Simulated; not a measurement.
# Calculated electric field gradients for H₉RhN₃Cl₃

The cell is a Materials Project structure (computed, not necessarily an observed phase), taken as it stands.

Space group P2_1/m (No. 11); a = 5.5888, b = 9.8704, c = 7.0463 Å, β = 93.29°.

```
site  Wyckoff  site symmetry       x       y       z
  H1       4f              1  0.0869  0.6115  0.1554
  H5       4f              1  0.3218  0.5085  0.1614
  H9       4f              1  0.2592  0.6005  0.9689
 H13       4f              1  0.3856  0.6654  0.5548
 H17       2e              m  0.1478  0.7500  0.4654
  Rh       2e              m  0.4940  0.7500  0.2200
 N21       4f              1  0.2603  0.6018  0.1149
 N25       2e              m  0.3325  0.7500  0.4788
Cl27       2e              m  0.6650  0.7500  0.9150
Cl29       4f              1  0.7562  0.5747  0.3432
```

One atom of each set is listed.

Computed with an electronic-structure code: DFT, PBE, plane waves and PAW, scalar-relativistic, 420 eV cutoff, Γ-centred 5×3×4 k-points, Fermi–Dirac smearing 0.02 eV.

V_zz is the principal component of the electric field gradient with the largest magnitude, η = (V_xx − V_yy)/V_zz and C_Q = eQV_zz/h. ν_Q = 3|C_Q|/[2I(2I − 1)].

2H: I = 1, Q = 2.858 mb; 14N: I = 1, Q = 20.44 mb; ³⁷Cl: I = 3/2, Q = -63.93 mb. Quadrupole moments are those of Pyykkö's year-2017 table.

Task: What field gradients does the calculation give at each kind of site?

Result: 

```json
{"site": "H1", "atoms": "4", "first shell": "1 N at 1.03 Å", "C_Q (MHz)": "0.213", "η": "0.03", "ν_Q (MHz)": "0.319"}
{"site": "H5", "atoms": "4", "first shell": "1 N at 1.03 Å", "C_Q (MHz)": "0.220", "η": "0.06", "ν_Q (MHz)": "0.330"}
{"site": "H9", "atoms": "4", "first shell": "1 N at 1.03 Å", "C_Q (MHz)": "0.225", "η": "0.06", "ν_Q (MHz)": "0.338"}
{"site": "H13", "atoms": "4", "first shell": "1 N at 1.03 Å", "C_Q (MHz)": "0.226", "η": "0.04", "ν_Q (MHz)": "0.338"}
{"site": "H17", "atoms": "2", "first shell": "1 N at 1.03 Å", "C_Q (MHz)": "0.219", "η": "0.03", "ν_Q (MHz)": "0.329"}
{"site": "N21", "atoms": "4", "first shell": "3 H at 1.03 Å, 1 Rh at 2.07 Å", "C_Q (MHz)": "-1.20", "η": "0.19", "ν_Q (MHz)": "1.81"}
{"site": "N25", "atoms": "2", "first shell": "3 H at 1.03 Å, 1 Rh at 2.08 Å", "C_Q (MHz)": "-1.20", "η": "0.17", "ν_Q (MHz)": "1.80"}
{"site": "Cl27", "atoms": "2", "first shell": "1 Rh at 2.40 Å; also 2 H at 2.61 Å", "C_Q (MHz)": "-25.2", "η": "0.08", "ν_Q (MHz)": "12.6"}
{"site": "Cl29", "atoms": "4", "first shell": "1 Rh at 2.40 Å; also 2 H at 2.36–2.61 Å", "C_Q (MHz)": "-24.7", "η": "0.09", "ν_Q (MHz)": "12.3"}
```

At H1, H5, H9, H13 and H17 V_zz points along its bond to N (within 2°) in each case. At Cl27 and Cl29 V_zz points along its bond to Rh (within 2°) in each case.

Rh has no stable isotope with a ground-state quadrupole moment in the table, so these sites are left out.

The largest force is 0.3 eV/Å, so the atoms aren't at the calculated equilibrium and relaxing them would move these values. Without spin–orbit coupling (the program notes it for Rh) the gradients can shift by some per cent, and by up to a factor of two, as the program warns. The lattice is static: at room temperature NH₃ may turn and average the couplings of its hydrogen.

The run behind this (32 atoms in its input) needed 42 s on one thread of Intel Xeon 6975P-C (Granite Rapids). The command was `dft run input.yaml --threads 1 --pin off --max-ram 2560MiB --backend cpu --events-out ev --progress --plain --runs-dir out`. The host was shared with other jobs. The program was a development build.
